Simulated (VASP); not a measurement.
# InAs (F-43m) in VASP: further runs, part 2 of 2

VASP 6.6.1. Earlier steps stand in the parts before.

## (3) Single point, PBEsol+D3(BJ)

This run uses another cell than the first one, of 25.84 Å³/atom, 0.771 times its volume.

The input, INCAR:

```
ALGO = Normal ; EDIFF = 1E-7
ENCUT = 520 ; GGA = PS
ISIF = 2 ; ISMEAR = -1
IVDW = 12 ; LASPH = True
LCHARG = False ; LREAL = False
LWAVE = False ; NBANDS = 16
NELM = 100 ; PREC = Accurate
SIGMA = 0.05
```

The input, KPOINTS:

```
k-points
0
Gamma
  8 8 8
```

The input, POSCAR:

```
InAs
1.0
    0.0000000000      2.9563908761      2.9563908761
    2.9563908761      0.0000000000      2.9563908761
    2.9563908761      2.9563908761      0.0000000000
In As
1 1
Direct
    0.0000000000      0.0000000000      0.0000000000
    0.7500000000      0.7500000000      0.7500000000
```

Potentials or basis: VASP PAW PBE potentials, release 64 (In_d, As).

On the command line:

```sh
cat potpaw_PBE.64/In_d/POTCAR potpaw_PBE.64/As/POTCAR > POTCAR
mpirun -np 1 vasp_std > vasp.out
```

OUTCAR:

```text
EDIFF = 1E-7
   ENCUT = 520
   GGA = PS
   ISIF = 2
   ISMEAR = -1
   IVDW = 12
   LASPH = True
   LREAL = False
   NELM = 100
   PREC = Accurate
 IVDW          = 12

 ion  position               nearest neighbor table
   1  0.000  0.000  0.000-   2 2.56   2 2.56   2 2.56   2 2.56
   2  0.750  0.750  0.750-   1 2.56   1 2.56   1 2.56   1 2.56

  LATTYP: Found a face centered cubic cell.
 ALAT       =     5.9127817522

  Lattice vectors:

[... 641 lines left out ...]

------------------------ aborting loop because EDIFF is reached ----------------------------------------

 Edisp (eV)   -0.67475

 E8    (eV) :    -0.4639

  FORCE on cell =-STRESS in cart. coord.  units (eV):
  Direction    XX          YY          ZZ          XY          YZ          ZX
  --------------------------------------------------------------------------------------
  -------------------------------------------------------------------------------------
  Total       1.29988     1.29988     1.29988    -0.00000    -0.00000     0.00000
  in kB      40.29923    40.29923    40.29923    -0.00000    -0.00000     0.00000
  external pressure =       40.30 kB  Pullay stress =        0.00 kB

 VOLUME and BASIS-vectors are now :
 -----------------------------------------------------------------------------
  energy-cutoff  :      520.00
  volume of cell :       51.68
      direct lattice vectors                 reciprocal lattice vectors
     0.000000000  2.956390876  2.956390876    -0.169125133  0.169125133  0.169125133
     2.956390876  0.000000000  2.956390876     0.169125133 -0.169125133  0.169125133
     2.956390876  2.956390876  0.000000000     0.169125133  0.169125133 -0.169125133

 POSITION                                       TOTAL-FORCE (eV/Angst)
 -----------------------------------------------------------------------------------
      0.00000      0.00000      0.00000         0.000000      0.000000      0.000000
      4.43459      4.43459      4.43459        -0.000000     -0.000000     -0.000000
 -----------------------------------------------------------------------------------
    total drift:                                0.000000      0.000000     -0.000000

  FREE ENERGIE OF THE ION-ELECTRON SYSTEM (eV)
  ---------------------------------------------------
  free  energy   TOTEN  =        -9.0765277626 eV

  energy  without entropy=       -9.0760445475  energy(sigma->0) =       -9.07628616
```

Run time: 15 s. Hardware: 1 thread of Intel Xeon 6975P-C, shared host; peak memory 0.19 GiB.

Results:

```yaml
Free_energy: -9.0765 eV
Pressure: 4.0 GPa
Dispersion_energy_per_atom: -0.337 eV
```

Levels at points of the mesh, in eV from the Fermi level:
```tsv
k point	band 5	band 6	band 7	band 8	band 9	band 10	band 11	band 12	band 13	band 14
(0.00, 0.00, 0.00)	-14.41	-12.43	-0.08	-0.08	-0.08	-0.02	3.80	3.80	3.80	7.49
(0.50, 0.00, 0.00)	-14.40	-10.72	-6.26	-1.18	-1.18	0.94	4.57	4.57	6.69	9.20
(0.50, 0.50, 0.00)	-14.38	-10.10	-6.27	-2.66	-2.66	1.24	1.90	9.45	9.62	9.62
```

Caveat: the PAW data sets were made with another functional, which shifts forces and pressure a little; spin-orbit coupling is left out, which moves the levels of the heavy elements; pairwise dispersion overbinds metals, which lowers pressure and volume.

## (4) Single point, PBEsol+D3(BJ)

This run uses another cell than the first one, of 26.39 Å³/atom, 0.788 times its volume.

The input, INCAR:

```
PREC = Accurate ; ENCUT = 520
EDIFF = 1E-7 ; ISMEAR = -1
SIGMA = 0.05 ; LREAL = F
LASPH = T ; NELM = 100
ALGO = Normal ; ISIF = 2
LWAVE = F ; LCHARG = T
GGA = PS ; IVDW = 12
LELF = T ; LVHAR = T
NBANDS = 16
```

The input, KPOINTS:

```
regular mesh
0
Gamma
  8 8 8
```

The input, POSCAR:

```
InAs
1.0
    0.0000000000      2.9772112161      2.9772112161
    2.9772112161      0.0000000000      2.9772112161
    2.9772112161      2.9772112161      0.0000000000
In As
1 1
Direct
    0.0000000000      0.0000000000      0.0000000000
    0.7500000000      0.7500000000      0.7500000000
```

On the command line:

```sh
cat potpaw_PBE.64/In_d/POTCAR potpaw_PBE.64/As/POTCAR > POTCAR
mpirun -np 1 vasp_std > vasp.out
```

It took 17 s on 1 thread of Intel Xeon 6975P-C, shared host; peak memory 0.19 GiB.

The run converged. Its results:

```yaml
Free_energy: -9.0990 eV
Pressure: 2.5 GPa
Band_gap_on_the_k_mesh: zero (filled and empty bands touch)
Dispersion_energy_per_atom: -0.330 eV
```

Levels at points of the mesh, in eV from the Fermi level:
```csv
k point,band 7,band 8,band 9,band 10,band 11,band 12
"(0.00, 0.00, 0.00)",-0.10,-0.05,-0.05,-0.05,3.82,3.82
"(0.50, 0.00, 0.00)",-6.12,-1.12,-1.12,0.92,4.59,4.59
"(0.50, 0.50, 0.00)",-6.14,-2.56,-2.56,1.30,1.92,9.33
```

Caveat: the PAW data sets were made with another functional, which shifts forces and pressure a little; spin-orbit coupling is left out, which moves the levels of the heavy elements; pairwise dispersion overbinds metals, which lowers pressure and volume.

## (5) Single point, LDA

This run uses another cell than the first one, of 25.84 Å³/atom, 0.771 times its volume.

The input, INCAR:

```
PREC     = Accurate       # precision mode
ENCUT    = 520            # plane-wave cutoff, eV
EDIFF    = 1E-7           # SCF threshold, eV
ISMEAR   = -1             # smearing method
SIGMA    = 0.05           # smearing width, eV
LREAL    = False          # projectors in reciprocal space
LASPH    = True           # aspherical terms in the spheres
NELM     = 100            # most SCF steps
ALGO     = Normal         # electronic algorithm
ISIF     = 2              # what is computed and relaxed
LWAVE    = False          # write WAVECAR
LCHARG   = False          # write CHGCAR
GGA      = CA             # functional
NBANDS   = 16             # bands
```

The input, KPOINTS:

```
Automatic mesh
0
Gamma
  8 8 8
```

The input, POSCAR:

```
InAs
1.0
    0.0000000000      2.9563908761      2.9563908761
    2.9563908761      0.0000000000      2.9563908761
    2.9563908761      2.9563908761      0.0000000000
In As
1 1
Direct
    0.0000000000      0.0000000000      0.0000000000
    0.7500000000      0.7500000000      0.7500000000
```

Potentials or basis: VASP PAW LDA potentials, release 64 (In_d, As).

On the command line:

```sh
cat potpaw_LDA.64/In_d/POTCAR potpaw_LDA.64/As/POTCAR > POTCAR
mpirun -np 1 vasp_std > vasp.out
```

Run time: 17 s. Hardware: 1 thread of Intel Xeon 6975P-C, shared host; peak memory 0.16 GiB.

Results (log left out):

- Free energy: -8.9865 eV
- Pressure: 4.1 GPa
- Band gap on the k mesh: zero (filled and empty bands touch)

Levels at points of the mesh, in eV from the Fermi level:
| k point | band 6 | band 7 | band 8 | band 9 | band 10 | band 11 | band 12 | band 13 |
| --- | --- | --- | --- | --- | --- | --- | --- | --- |
| (0.00, 0.00, 0.00) | -12.43 | -0.10 | -0.05 | -0.05 | -0.05 | 3.79 | 3.79 | 3.79 |
| (0.50, 0.00, 0.00) | -10.72 | -6.25 | -1.16 | -1.16 | 0.90 | 4.59 | 4.59 | 6.70 |
| (0.50, 0.50, 0.00) | -10.10 | -6.27 | -2.64 | -2.64 | 1.25 | 1.90 | 9.40 | 9.56 |

Caveat: spin-orbit coupling is left out, which moves the levels of the heavy elements.

## (6) Single point, LDA

This run uses another cell than the first one, of 26.39 Å³/atom, 0.788 times its volume.

The input, INCAR:

```
SYSTEM = InAs
  PREC = Accurate
  ENCUT = 520
  EDIFF = 1E-6
  ISMEAR = -1
  SIGMA = 0.05
  LREAL = .FALSE.
  LASPH = .TRUE.
  NELM = 60
  ALGO = Normal
  ISIF = 2
  LWAVE = .FALSE.
  LCHARG = .FALSE.
  GGA = CA
  NBANDS = 16
```

The input, KPOINTS:

```
Automatic mesh
0
G
  8 8 8
  0 0 0
```

The input, POSCAR:

```
InAs
1.0
    0.0000000000      2.9772112161      2.9772112161
    2.9772112161      0.0000000000      2.9772112161
    2.9772112161      2.9772112161      0.0000000000
In As
1 1
Direct
    0.0000000000      0.0000000000      0.0000000000
    0.7500000000      0.7500000000      0.7500000000
```

Potentials or basis: VASP PAW LDA potentials, release 64 (In_d, As).

On the command line:

```sh
cat potpaw_LDA.64/In_d/POTCAR potpaw_LDA.64/As/POTCAR > POTCAR
mpirun -np 1 vasp_std > vasp.out
```

Wall time 20 s (1 thread of Intel Xeon 6975P-C, shared host); peak memory 0.16 GiB.

The run converged. Its results:

- Free energy: -9.0096 eV
- Pressure: 2.5 GPa
- Band gap on the k mesh: zero (filled and empty bands touch)

Levels at points of the mesh, in eV from the Fermi level:
| k point | band 5 | band 6 | band 7 | band 8 | band 9 | band 10 | band 11 | band 12 | band 13 | band 14 |
| --- | --- | --- | --- | --- | --- | --- | --- | --- | --- | --- |
| (0.00, 0.00, 0.00) | -14.36 | -12.27 | -0.20 | -0.05 | -0.05 | -0.05 | 3.79 | 3.79 | 3.79 | 7.40 |
| (0.50, 0.00, 0.00) | -14.35 | -10.64 | -6.13 | -1.12 | -1.12 | 0.86 | 4.59 | 4.59 | 6.69 | 9.05 |
| (0.50, 0.50, 0.00) | -14.33 | -10.04 | -6.17 | -2.55 | -2.55 | 1.30 | 1.91 | 9.26 | 9.41 | 9.41 |

Caveat: spin-orbit coupling is left out, which moves the levels of the heavy elements.

## (7) The runs side by side

| level | potentials or basis | spin | cell | smearing | gap on the mesh (eV) | pressure (GPa) |
| --- | --- | --- | --- | --- | --- | --- |
| PBE | VASP PAW PBE potentials, release 64 (In_d, As) | collinear, ferromagnetic start | a = 4.559 Å, angles 60.0°, 2 atoms | gaussian 0.01 eV | none | -4.4 |
| PBEsol+D3(BJ) | VASP PAW PBE potentials, release 64 (In_d, As) | off | a = 4.181 Å, angles 60.0°, 2 atoms | fermi-dirac 0.05 eV | - | 4.0 |
| PBEsol+D3(BJ) | VASP PAW PBE potentials, release 64 (In_d, As) | off | a = 4.210 Å, angles 60.0°, 2 atoms | fermi-dirac 0.05 eV | none | 2.5 |
| LDA | VASP PAW LDA potentials, release 64 (In_d, As) | off | a = 4.181 Å, angles 60.0°, 2 atoms | fermi-dirac 0.05 eV | none | 4.1 |
| LDA | VASP PAW LDA potentials, release 64 (In_d, As) | off | a = 4.210 Å, angles 60.0°, 2 atoms | fermi-dirac 0.05 eV | none | 2.5 |

Alike in all rows: task single point; k mesh 8 × 8 × 8; cutoff (eV) 520.

Caveats: spin-orbit coupling is left out, which moves the levels of the heavy elements; the PAW data sets were made with another functional, which shifts forces and pressure a little (some runs); pairwise dispersion overbinds metals, which lowers pressure and volume (some runs).

Absolute energies hang on the potentials; compare differences alone.

## (8) How close it comes

Step 4. Measured gap of InAs: 0.418 eV (direct; 4.2 K; a printed reference work, data compilation). This calculation gives 0.00 eV (-0.42 eV). Spin-orbit coupling on As, In is left out. The value is that of PBEsol+D3(BJ) on a finite k mesh, which can miss the band edges, without temperature or zero-point motion. Semilocal functionals fall short of measured gaps as a rule.

Step 6. A measured gap of InAs is 0.418 eV (direct; 4.2 K; a printed reference work, data compilation); the calculated 0.00 eV misses it by -0.42 eV. Spin-orbit coupling on As, In is left out. The value is that of LDA on a finite k mesh, which can miss the band edges, without temperature or zero-point motion. Semilocal functionals fall short of measured gaps as a rule.
